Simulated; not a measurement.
The following input was run with an electronic-structure code.

```yaml
crystal:
  lattice:
    - [1.4624173704, -3.9183625959, 0.0]
    - [1.4624173704, 3.9183625959, 0.0]
    - [0.0, 0.0, 2.914168791]
  atoms:
    - { symbol: Cr, position: [0.8547344154, 0.1452655846, 0.25] }
    - { symbol: Cr, position: [0.1452655846, 0.8547344154, 0.75] }
    - { symbol: B, position: [0.5645764167, 0.4354235833, 0.25] }
    - { symbol: B, position: [0.4354235833, 0.5645764167, 0.75] }
basis:
  ecutwfc: 420
kpoints:
  mp_grid: { grid: [16, 16, 14] }
hamiltonian:
  xc: pbe
  dispersion: d3bj
scf:
  occupations: { method: gaussian, width: 0.1 }
output:
  forces: true
  stress: true
  eigenvalues: true
relax:
  adjacent_minimum: "off"
  f_tol: 0.005
  max_steps: 50
  cell: { stress_tol: 0.05 }
```

Launched with
```bash
dft run input.yaml --threads 1 --pin off --max-ram 2560MiB --backend cpu --events-out ev --progress --plain --runs-dir out
```

Method: DFT PBE+D3(BJ), scalar-relativistic, plane waves, PAW.

From the run's log, abridged (iterations and final results):

```
SCF iter   1: F=—  HF=-7071.009171 eV  |F-HF|=—  |Δ(HF+E_count)|=         —  Δρ=5.39e-3  dr2=4.62e-3  ethr=1.77e-3  ⟨swp⟩=4.3  Hψ=45511  notcnv=0
SCF iter   2: F=—  HF=-7071.008077 eV  |F-HF|=—  |Δ(HF+E_count)|=   1.09e-3  Δρ=2.33e-3  dr2=1.08e-3  ethr=1.36e-5  ⟨swp⟩=2.1  Hψ=20798  notcnv=0
SCF iter   3: F=—  HF=-7071.008058 eV  |F-HF|=—  |Δ(HF+E_count)|=   1.97e-5  Δρ=6.01e-4  dr2=1.25e-4  ethr=3.17e-6  ⟨swp⟩=2.6  Hψ=19195  notcnv=0
SCF iter   4: F=—  HF=-7071.008047 eV  |F-HF|=—  |Δ(HF+E_count)|=   1.02e-5  Δρ=1.40e-4  dr2=5.53e-6  ethr=3.66e-7  ⟨swp⟩=2.0  Hψ=17179  notcnv=0
SCF iter   5: F=—  HF=-7071.008100 eV  |F-HF|=—  |Δ(HF+E_count)|=   5.32e-5  Δρ=5.97e-5  dr2=1.09e-6  ethr=1.63e-8  ⟨swp⟩=2.5  Hψ=21289  notcnv=0
SCF iter   6: F=—  HF=-7071.008100 eV  |F-HF|=—  |Δ(HF+E_count)|=   2.22e-7  Δρ=2.10e-5  dr2=1.46e-7  ethr=3.22e-9  ⟨swp⟩=2.1  Hψ=16045  notcnv=0
SCF iter   7: F=-7071.008100 eV  HF=-7071.008100 eV  |F-HF|=9.51e-9  |Δ(HF+E_count)|=   3.30e-8  Δρ=5.51e-6  dr2=1.23e-8  ethr=2.94e-10  ⟨swp⟩=4.2  Hψ=37359  notcnv=0
SCF 1 converged in 7 iterations: F = -7071.008100 eV  dr2 = 1.23e-8
relax step   1: F+E_penalty+E_count = -7071.00810020 eV  Δ(F+E_penalty+E_count) = +0.000e0 eV  max|allowed force component| = 9.783e-3 eV/Å  Δτ_max = 0.0000 Å  P = -7.766 GPa  Ω = 33.398 Å³  (7 SCF iters, dr2 threshold 1.00e-7 eV, accepted)
Crystal: 4 atoms, lattice volume = 32.831 Å³
Initial density: handed on by an earlier stage of this run
Initial wavefunctions: those handed on with the density
SCF iter   1: F=—  HF=-7071.030818 eV  |F-HF|=—  |Δ(HF+E_count)|=         —  Δρ=6.51e-3  dr2=1.80e-2  ethr=5.32e-5  ⟨swp⟩=1.0  Hψ=65005  notcnv=0
SCF iter   2: F=—  HF=-7071.027686 eV  |F-HF|=—  |Δ(HF+E_count)|=   3.13e-3  Δρ=1.82e-3  dr2=1.41e-3  ethr=5.29e-5  ⟨swp⟩=2.0  Hψ=16252  notcnv=0
SCF iter   3: F=—  HF=-7071.027393 eV  |F-HF|=—  |Δ(HF+E_count)|=   2.93e-4  Δρ=7.93e-4  dr2=2.52e-4  ethr=4.14e-6  ⟨swp⟩=2.3  Hψ=16481  notcnv=0
SCF iter   4: F=—  HF=-7071.027416 eV  |F-HF|=—  |Δ(HF+E_count)|=   2.32e-5  Δρ=2.37e-4  dr2=1.11e-5  ethr=7.40e-7  ⟨swp⟩=2.0  Hψ=17571  notcnv=0
SCF iter   5: F=-7071.027414 eV  HF=-7071.027415 eV  |F-HF|=1.10e-7  |Δ(HF+E_count)|=   1.80e-6  Δρ=2.68e-5  dr2=2.67e-7  ethr=3.26e-8  ⟨swp⟩=2.0  Hψ=16196  notcnv=0
SCF iter   6: F=-7071.027415 eV  HF=-7071.027415 eV  |F-HF|=3.30e-8  |Δ(HF+E_count)|=   1.61e-8  Δρ=1.20e-5  dr2=4.49e-8  ethr=7.85e-10  ⟨swp⟩=2.0  Hψ=43127  notcnv=0
SCF 2 converged in 6 iterations: F = -7071.027415 eV  dr2 = 4.49e-8
relax step   2: F+E_penalty+E_count = -7071.02741457 eV  Δ(F+E_penalty+E_count) = -1.931e-2 eV  max|allowed force component| = 4.726e-2 eV/Å  Δτ_max = 0.0040 Å  P = -2.777 GPa  Ω = 32.831 Å³  energy of the carried Pulay correction = +7.191e-4 eV  (6 SCF iters, dr2 threshold 4.00e-7 eV, accepted)
Crystal: 4 atoms, lattice volume = 32.535 Å³
SCF iter   1: F=—  HF=-7071.031414 eV  |F-HF|=—  |Δ(HF+E_count)|=         —  Δρ=3.56e-3  dr2=5.67e-3  ethr=1.66e-5  ⟨swp⟩=1.0  Hψ=54967  notcnv=0
SCF iter   2: F=—  HF=-7071.030447 eV  |F-HF|=—  |Δ(HF+E_count)|=   9.68e-4  Δρ=1.03e-3  dr2=5.34e-4  ethr=1.66e-5  ⟨swp⟩=2.0  Hψ=16214  notcnv=0
SCF iter   3: F=—  HF=-7071.030327 eV  |F-HF|=—  |Δ(HF+E_count)|=   1.19e-4  Δρ=4.38e-4  dr2=9.74e-5  ethr=1.57e-6  ⟨swp⟩=2.2  Hψ=16189  notcnv=0
SCF iter   4: F=—  HF=-7071.030368 eV  |F-HF|=—  |Δ(HF+E_count)|=   4.08e-5  Δρ=1.39e-4  dr2=4.41e-6  ethr=2.87e-7  ⟨swp⟩=2.0  Hψ=17434  notcnv=0
SCF iter   5: F=-7071.030367 eV  HF=-7071.030367 eV  |F-HF|=1.05e-7  |Δ(HF+E_count)|=   1.06e-6  Δρ=2.09e-5  dr2=1.79e-7  ethr=1.30e-8  ⟨swp⟩=2.0  Hψ=16552  notcnv=0
SCF iter   6: F=-7071.030367 eV  HF=-7071.030367 eV  |F-HF|=7.86e-9  |Δ(HF+E_count)|=   2.00e-9  Δρ=4.74e-6  dr2=9.86e-9  ethr=5.26e-10  ⟨swp⟩=2.0  Hψ=40980  notcnv=0
SCF 3 converged in 6 iterations: F = -7071.030367 eV  dr2 = 9.86e-9
relax step   3: F+E_penalty+E_count = -7071.03036702 eV  Δ(F+E_penalty+E_count) = -2.952e-3 eV  max|allowed force component| = 1.066e-2 eV/Å  Δτ_max = 0.0003 Å  P = +0.079 GPa  Ω = 32.535 Å³  energy of the carried Pulay correction = +1.100e-3 eV  (6 SCF iters, dr2 threshold 4.00e-7 eV, accepted)
Crystal: 4 atoms, lattice volume = 32.545 Å³
SCF iter   1: F=—  HF=-7071.030311 eV  |F-HF|=—  |Δ(HF+E_count)|=         —  Δρ=1.10e-4  dr2=3.91e-6  ethr=1.14e-8  ⟨swp⟩=2.1  Hψ=57455  notcnv=0
SCF iter   2: F=—  HF=-7071.030365 eV  |F-HF|=—  |Δ(HF+E_count)|=   5.46e-5  Δρ=5.41e-5  dr2=1.15e-6  ethr=1.14e-8  ⟨swp⟩=2.0  Hψ=15557  notcnv=0
SCF iter   3: F=—  HF=-7071.030365 eV  |F-HF|=—  |Δ(HF+E_count)|=   3.05e-7  Δρ=2.02e-5  dr2=2.14e-7  ethr=3.38e-9  ⟨swp⟩=2.3  Hψ=16760  notcnv=0
SCF iter   4: F=-7071.030365 eV  HF=-7071.030365 eV  |F-HF|=1.13e-8  |Δ(HF+E_count)|=   7.02e-8  Δρ=5.42e-6  dr2=1.33e-8  ethr=6.28e-10  ⟨swp⟩=2.0  Hψ=17431  notcnv=0
SCF iter   5: F=-7071.030365 eV  HF=-7071.030365 eV  |F-HF|=2.04e-10  |Δ(HF+E_count)|=   2.74e-9  Δρ=1.27e-6  dr2=5.12e-10  ethr=3.92e-11  ⟨swp⟩=2.0  Hψ=16817  notcnv=0
SCF iter   6: F=-7071.030365 eV  HF=-7071.030365 eV  |F-HF|=5.37e-11  |Δ(HF+E_count)|=  2.00e-11  Δρ=5.05e-7  dr2=6.64e-11  ethr=1.51e-12  ⟨swp⟩=1.0  Hψ=31921  notcnv=0
SCF 4 converged in 6 iterations: F = -7071.030365 eV  dr2 = 6.64e-11
relax step   4: F+E_penalty+E_count = -7071.03036498 eV  Δ(F+E_penalty+E_count) = +2.033e-6 eV  max|allowed force component| = 4.382e-3 eV/Å  Δτ_max = 0.0003 Å  P = -0.006 GPa  Ω = 32.545 Å³  energy of the carried Pulay correction = +1.087e-3 eV  (6 SCF iters, dr2 threshold 6.00e-8 eV, accepted)
Initial wavefunctions: pseudopotential atomic-orbital guess (no wavefunctions were taken with the density)
SCF iter   1: F=—  HF=-7071.029286 eV  |F-HF|=—  |Δ(HF+E_count)|=         —  Δρ=5.93e-5  dr2=1.30e-7  ethr=2.04e-8  ⟨swp⟩=3.0  Hψ=80309  notcnv=0
SCF iter   2: F=—  HF=-7071.029342 eV  |F-HF|=—  |Δ(HF+E_count)|=   5.58e-5  Δρ=3.51e-5  dr2=8.69e-8  ethr=3.83e-10  ⟨swp⟩=2.0  Hψ=22110  notcnv=0
SCF iter   3: F=—  HF=-7071.029342 eV  |F-HF|=—  |Δ(HF+E_count)|=   1.31e-7  Δρ=1.22e-5  dr2=9.82e-9  ethr=2.56e-10  ⟨swp⟩=2.0  Hψ=17547  notcnv=0
SCF iter   4: F=—  HF=-7071.029342 eV  |F-HF|=—  |Δ(HF+E_count)|=   1.53e-8  Δρ=8.95e-7  dr2=1.57e-10  ethr=2.89e-11  ⟨swp⟩=2.0  Hψ=17551  notcnv=0
SCF iter   5: F=-7071.029342 eV  HF=-7071.029342 eV  |F-HF|=2.36e-11  |Δ(HF+E_count)|=  1.56e-10  Δρ=3.90e-7  dr2=3.43e-11  ethr=1.00e-12  ⟨swp⟩=1.2  Hψ=14104  notcnv=0
SCF iter   6: F=-7071.029342 eV  HF=-7071.029342 eV  |F-HF|=9.09e-13  |Δ(HF+E_count)|=  3.64e-12  Δρ=3.87e-8  dr2=3.72e-13  ethr=1.00e-12  ⟨swp⟩=2.8  Hψ=38549  notcnv=0
SCF 5 converged in 6 iterations: F = -7071.029342 eV  dr2 = 3.72e-13
Crystal: 4 atoms, lattice volume = 32.544 Å³
SCF iter   1: F=—  HF=-7071.029290 eV  |F-HF|=—  |Δ(HF+E_count)|=         —  Δρ=4.69e-5  dr2=1.29e-6  ethr=3.78e-9  ⟨swp⟩=1.1  Hψ=52621  notcnv=0
SCF iter   2: F=—  HF=-7071.029345 eV  |F-HF|=—  |Δ(HF+E_count)|=   5.52e-5  Δρ=2.20e-5  dr2=3.41e-7  ethr=3.78e-9  ⟨swp⟩=2.2  Hψ=14860  notcnv=0
SCF iter   3: F=—  HF=-7071.029345 eV  |F-HF|=—  |Δ(HF+E_count)|=   9.32e-8  Δρ=8.37e-6  dr2=4.77e-8  ethr=1.00e-9  ⟨swp⟩=2.0  Hψ=16786  notcnv=0
SCF iter   4: F=-7071.029345 eV  HF=-7071.029345 eV  |F-HF|=1.67e-9  |Δ(HF+E_count)|=   1.31e-8  Δρ=2.36e-6  dr2=2.23e-9  ethr=1.40e-10  ⟨swp⟩=2.0  Hψ=17260  notcnv=0
SCF iter   5: F=-7071.029345 eV  HF=-7071.029345 eV  |F-HF|=4.82e-11  |Δ(HF+E_count)|=  6.12e-10  Δρ=4.74e-7  dr2=8.34e-11  ethr=6.56e-12  ⟨swp⟩=2.0  Hψ=17071  notcnv=0
SCF iter   6: F=-7071.029345 eV  HF=-7071.029345 eV  |F-HF|=5.46e-12  |Δ(HF+E_count)|=  9.09e-12  Δρ=1.38e-7  dr2=4.35e-12  ethr=1.00e-12  ⟨swp⟩=1.9  Hψ=29859  notcnv=0
SCF 6 converged in 6 iterations: F = -7071.029345 eV  dr2 = 4.35e-12
relax step   6: F+E_penalty+E_count = -7071.02934490 eV  Δ(F+E_penalty+E_count) = -2.843e-6 eV  max|allowed force component| = 1.296e-3 eV/Å  Δτ_max = 0.0001 Å  P = -0.005 GPa  Ω = 32.544 Å³  energy of the carried Pulay correction = +1.813e-6 eV  (6 SCF iters, dr2 threshold 6.44e-9 eV, accepted)
SCF iter   1: F=—  HF=-7071.029287 eV  |F-HF|=—  |Δ(HF+E_count)|=         —  Δρ=7.06e-7  dr2=7.87e-11  ethr=1.97e-8  ⟨swp⟩=3.0  Hψ=80341  notcnv=0
SCF iter   2: F=—  HF=-7071.029343 eV  |F-HF|=—  |Δ(HF+E_count)|=   5.58e-5  Δρ=3.45e-7  dr2=2.33e-11  ethr=1.00e-12  ⟨swp⟩=2.9  Hψ=24830  notcnv=0
SCF iter   3: F=-7071.029343 eV  HF=-7071.029343 eV  |F-HF|=3.64e-12  |Δ(HF+E_count)|=  1.82e-12  Δρ=2.23e-7  dr2=9.08e-12  ethr=1.00e-12  ⟨swp⟩=1.0  Hψ=12264  notcnv=0
SCF iter   4: F=-7071.029343 eV  HF=-7071.029343 eV  |F-HF|=0.00e0  |Δ(HF+E_count)|=  1.82e-12  Δρ=9.60e-8  dr2=2.06e-12  ethr=1.00e-12  ⟨swp⟩=1.0  Hψ=12264  notcnv=0
SCF iter   5: F=-7071.029343 eV  HF=-7071.029343 eV  |F-HF|=9.09e-13  |Δ(HF+E_count)|=  2.73e-12  Δρ=2.48e-8  dr2=1.51e-13  ethr=1.00e-12  ⟨swp⟩=1.0  Hψ=12264  notcnv=0
SCF iter   6: F=-7071.029343 eV  HF=-7071.029343 eV  |F-HF|=9.09e-13  |Δ(HF+E_count)|=  1.82e-12  Δρ=1.07e-8  dr2=2.64e-14  ethr=1.00e-12  ⟨swp⟩=1.0  Hψ=12264  notcnv=0
SCF iter   7: F=-7071.029343 eV  HF=-7071.029343 eV  |F-HF|=2.73e-12  |Δ(HF+E_count)|=  2.73e-12  Δρ=7.20e-9  dr2=1.11e-14  ethr=1.00e-12  ⟨swp⟩=1.0  Hψ=26864  notcnv=0
SCF 7 converged in 7 iterations: F = -7071.029343 eV  dr2 = 1.11e-14
SCF converged after 7 iterations
Free energy (F): -7071.029343 eV
Harris-Foulkes:  -7071.029343 eV  (|F-HF|=2.73e-12)
Internal energy: -7071.016569 eV  (E = F + TS)
E sigma→0 (E₀):  -7071.022956 eV
Entropy (-TS):   -0.012774 eV (-3.194 meV/atom)
Fermi energy:    18.782057 eV
--- Per-component energies (eV) ---
  E_band       = -251.368219
  E_kinetic    = 793.128743
  E_local      = -2587.470007  (includes V_loc(G=0)·N_el)
  E_nonlocal   = 179.012584
  E_hartree    = 1143.567475
  E_xc         = -348.685940
  E_vxc        = -439.506979  (∫ρ·V_xc dr)
  E_paw        = -2546.948823  (= ΣΔE_a)
  E_vpaw       = -483.668172  (= ΣTr[D̂ρ^β])
  E_aug_tail   = 0.000660  (compensation charges beyond the density's cutoff)
  E_ewald      = -3702.010540
  E_disp       = -1.610720  (pairwise vdW)
  E_smearing   = -0.012774  (= −TS)
--- Forces (eV/Å), atoms counted from 1 ---
  atom   1  Cr     0.00000000     0.00026649     0.00000000
  atom   2  Cr     0.00000000    -0.00026649     0.00000000
  atom   3  B      0.00000000     0.00129784     0.00000000
  atom   4  B      0.00000000    -0.00129784     0.00000000
--- Stress (GPa, compression-positive) ---
       -0.006146       0.000000       0.000000
        0.000000      -0.006565       0.000000
        0.000000       0.000000      -0.002645
  P = ⅓ Tr σ = -0.0051 GPa (-0.051 kbar)
--- Band table (eV; the first three rows and the last of 584) ---
  k-point 0: bands = ["-53.2474", "-53.1173", "-24.7932", "-24.6017", "-24.5929", "-24.4560", "-24.3580", "-24.3373", "5.2596", "11.4149", "14.6895", "14.9779", "15.3861", "15.4198", "16.9059", "17.9663", "18.4784", "18.6292", "19.1750", "19.4669", "19.9267"]
  k-point 1: bands = ["-53.2451", "-53.1182", "-24.7873", "-24.6074", "-24.5903", "-24.4569", "-24.3686", "-24.3414", "5.3387", "11.4826", "14.5122", "14.7383", "15.3424", "15.7017", "16.8383", "17.8121", "18.5530", "18.6393", "19.1876", "19.4595", "19.9704"]
  k-point 2: bands = ["-53.2383", "-53.1211", "-24.7702", "-24.6228", "-24.5829", "-24.4596", "-24.3984", "-24.3539", "5.5737", "11.6729", "13.7283", "14.8767", "15.2330", "15.9767", "16.6425", "17.4097", "18.6961", "18.7520", "19.2346", "19.4474", "20.0902"]
  k-point 583: bands = ["-53.1681", "-53.1681", "-24.8277", "-24.8277", "-24.5080", "-24.5080", "-24.3602", "-24.3602", "9.0700", "9.0700", "13.4912", "13.4912", "16.1687", "16.1687", "16.6830", "16.6830", "18.1012", "18.1012", "19.1293", "19.1293", "20.1732"]
--- Relaxed structure (5 steps of the walk, 5 accepted, 2 SCFs on fresh bases) ---
  F+E_penalty+E_count = -7071.02934284 eV   max|allowed force component| = 1.298e-3 eV/Å   (the final SCF, on the basis selected at the relaxed cell)
  cell:  # Å, volume = 32.5436 Å³
    - [1.44814246, -3.88751221, 0.0]
    - [1.44814246, 3.88751221, 0.0]
    - [0.0, 0.0, 2.89036477]
  atoms:
    - { symbol: Cr, position: [0.85429148, 0.14570851, 0.24999999] }
    - { symbol: Cr, position: [0.14570851, 0.85429148, 0.74999999] }
    - { symbol: B, position: [0.56482751, 0.43517248, 0.24999999] }
    - { symbol: B, position: [0.43517248, 0.56482751, 0.74999999] }
```

The relaxation met its thresholds.

It took 2.8 min on 1 thread of Arm Neoverse V1, with other jobs on the host, peak memory 0.64 GiB.